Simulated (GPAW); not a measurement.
TaSe2:

```xyz
6
Lattice="3.4300 0.0000 0.0000 -1.7150 2.9705 0.0000 0.0000 0.0000 12.7100" Properties=species:S:1:pos:R:3 pbc="T T T"
Ta    0.0000    0.0000    9.5325
Ta    0.0000    0.0000    3.1775
Se    1.7150    0.9902   11.2102
Se    0.0000    1.9803    1.4998
Se    0.0000    1.9803    4.8552
Se    1.7150    0.9902    7.8548
```

| Quantity | Value |
| --- | --- |
| Program | GPAW 26.7.0 |
| Task | relaxation of cell and atoms |
| Functional | LDA |
| Potentials or basis | the program's PAW data sets (release 1.2.1) made for this functional |
| Cutoff | 600 eV |
| Basis | pw |
| k mesh | 6 × 6 × 2 |
| Occupations | fermi-dirac, width 0.05 eV |
| Spin | no spin polarisation |

At the start: pressure -4.1 GPa; volume 21.58 Å³/atom.

Task: How do energy, volume and symmetry change on relaxing?

Result: Over 12 steps the energy falls by 13.7 meV/atom and the volume is 20.13 Å³/atom (-6.7 %); space group P6_3/mmc (No. 194, to 0.05 Å).

The path:
| step | energy change (eV) | largest force (eV/Å) | pressure (GPa) | volume (Å³) |
| --- | --- | --- | --- | --- |
| 1 | 0.0000 | 0.3728 | -4.08 | 129.50 |
| 2 | -0.0182 | 0.2366 | -3.29 | 128.99 |
| 3 | -0.0410 | 0.1540 | -0.91 | 127.40 |
| 4 | -0.0432 | 0.1512 | -0.83 | 127.21 |
| 5 | -0.0599 | 0.0351 | -0.06 | 124.49 |
| 6 | -0.0604 | 0.0208 | -0.08 | 124.35 |
| 7 | -0.0631 | 0.0388 | -0.16 | 123.61 |
| 8 | -0.0677 | 0.0976 | -0.22 | 122.52 |
| 9 | -0.0746 | 0.1526 | -0.21 | 120.83 |
| 10 | -0.0793 | 0.1192 | -0.19 | 120.48 |
| 11 | -0.0820 | 0.0133 | -0.06 | 120.78 |
| 12 | -0.0820 | 0.0005 | 0.00 | 120.80 |

Final structure:
```cif
data_structure
_symmetry_space_group_name_H-M 'P 1'
_symmetry_Int_Tables_number 1
_cell_length_a 3.3909
_cell_length_b 3.3909
_cell_length_c 12.1314
_cell_angle_alpha 90.000
_cell_angle_beta 90.000
_cell_angle_gamma 120.000
_cell_volume 120.80
loop_
_atom_site_label
_atom_site_type_symbol
_atom_site_fract_x
_atom_site_fract_y
_atom_site_fract_z
_atom_site_occupancy
Ta1 Ta 0.00000 0.00000 0.75000 1
Ta2 Ta 0.00000 0.00000 0.25000 1
Se1 Se 0.66667 0.33333 0.88684 1
Se2 Se 0.33333 0.66667 0.11316 1
Se3 Se 0.33333 0.66667 0.38684 1
Se4 Se 0.66667 0.33333 0.61316 1
```

Caveat: the k mesh is coarse; the real-space grid changes only in steps as the cell moves.

The LDA cell relaxation behind this (6 atoms in its input) took 11 min on one thread of Arm Neoverse V1. The host was shared with other jobs.
